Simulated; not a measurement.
**GaN with Al replacing Ga — gradients around a point defect**

Defect: Al replacing Ga, neutral cell, 48 atoms; a supercell of GaN (wurtzite type, P6_3mc) built from a COD entry, with the ions relaxed around the defect (PBE).

```
CELL_PARAMETERS angstrom
6.36000 0.00000 0.00000
-4.77000 8.26188 0.00000
0.00000 0.00000 10.33200
ATOMIC_POSITIONS crystal
Al 0.16663 0.22218 0.00155
Ga 0.16668 0.22221 0.50199
Ga 0.16716 0.55508 0.00188
Ga 0.16698 0.55542 0.50200
Ga 0.16644 0.88950 0.00193
Ga 0.16680 0.88919 0.50203
Ga 0.66659 0.22210 0.00177
Ga 0.66641 0.22191 0.50194
Ga 0.66496 0.55442 0.00194
Ga 0.66604 0.55527 0.50193
Ga 0.66824 0.89006 0.00200
Ga 0.66709 0.88933 0.50200
Ga 0.33266 0.11163 0.25086
Ga 0.33298 0.11133 0.75314
Ga 0.33241 0.44331 0.25086
Ga 0.33287 0.44386 0.75316
Ga 0.33352 0.77793 0.25205
Ga 0.33362 0.77797 0.75204
Ga 0.83485 0.11171 0.25091
Ga 0.83409 0.11143 0.75311
Ga 0.83342 0.44447 0.25200
Ga 0.83334 0.44444 0.75191
Ga 0.83313 0.77761 0.25204
Ga 0.83308 0.77763 0.75199
N 0.16661 0.22214 0.18497
N 0.16668 0.22219 0.69036
N 0.16679 0.55571 0.19053
N 0.16716 0.55547 0.69088
N 0.16652 0.88879 0.19055
N 0.16684 0.88923 0.69092
N 0.66671 0.22229 0.19042
N 0.66628 0.22174 0.69106
N 0.66659 0.55546 0.19056
N 0.66588 0.55525 0.69075
N 0.66677 0.88893 0.19059
N 0.66717 0.88944 0.69083
N 0.33313 0.11130 0.43980
N 0.32959 0.11390 0.94244
N 0.33295 0.44401 0.43971
N 0.32881 0.43863 0.94237
N 0.33345 0.77787 0.44082
N 0.33424 0.77840 0.94073
N 0.83388 0.11139 0.43980
N 0.84146 0.11416 0.94239
N 0.83335 0.44439 0.44079
N 0.83361 0.44460 0.94038
N 0.83323 0.77770 0.44077
N 0.83232 0.77702 0.94057
```

Atom numbers follow the list; atoms alike are taken as one site, whose name carries the number of the first.

The defect sits at fractional position (0.1666, 0.2222, 0.0016).

Method: Kohn–Sham DFT, PBE, plane waves and PAW (field gradients read without the response of the frozen cores, which leaves them typically 4 to 6 % off), scalar-relativistic, 420 eV cutoff, Γ-centred 4×3×3 k-points, Fermi–Dirac smearing 0.01 eV.

V_zz is the principal component of the electric field gradient with the largest magnitude, η = (V_xx − V_yy)/V_zz and C_Q = eQV_zz/h.

Moments used: Q(27Al) = 146.6 mb; Q(14N) = 20.44 mb; Q(69Ga) = 171.0 mb.

(1) What gradients do the nuclei at and around the defect feel?

## Answers

(1) The run is not spin-polarised.

```
site  atoms alike  distance (Å)  V_zz (10²¹ V/m²)     η  C_Q (MHz)
  Al            1          0.00              0.18  0.13      0.640
 N40            1          1.89             -1.78  0.01     -0.880
 N44            1          1.89             -1.76  0.04     -0.868
 N38            1          1.89             -1.76  0.06     -0.868
 N25            1          1.90             -1.68  0.01     -0.830
Ga16            1          3.15              0.53  0.48       2.21
Ga20            1          3.15              0.58  0.37       2.41
Ga14            1          3.15              0.56  0.39       2.33
Ga15            1          3.16              0.44  0.87       1.82
 Ga8            1          6.06              0.58  0.06       2.41
 N41            1          6.65            -0.028  0.59     -0.014
```

The nearest sites are listed, then the nearest (where missing) and the farthest of each element: 11 of 48 sites, with |V_zz| up to 0.63 on the others.

In the pure host the sites of Ga and N aren't cubic and carry a gradient already, which isn't given here, so their values aren't the defect's effect alone.

The impurity has 4 N at 1.89–1.90 Å.

The defect repeats with the cell of 48 atoms, so it feels its images. Ga8 and N41 lie about as near to a second image as to the first, so V_zz and η there (zeros too) aren't those beside a lone defect. The shape of the repeated cell lowers the symmetry of the defect's site from 3m to 1, so η and the spread among like neighbours partly reflect the cell. The cell keeps the host's lattice, and with the defect in it the PBE pressure is 7 GPa. Where η is near 1 the sign of V_zz means little.

The relaxation (5 steps) took 5.6 min of wall time (21 min of CPU time) and 4.6 GiB at its peak, on 4 threads of Intel Xeon Platinum 8259CL CPU @ 2.50GHz (Skylake/Cascade Lake) (x86_64; 16 cores open to the job, memory cap 8.0 GiB, no GPU), a shared host with a load of 0.6 a core.
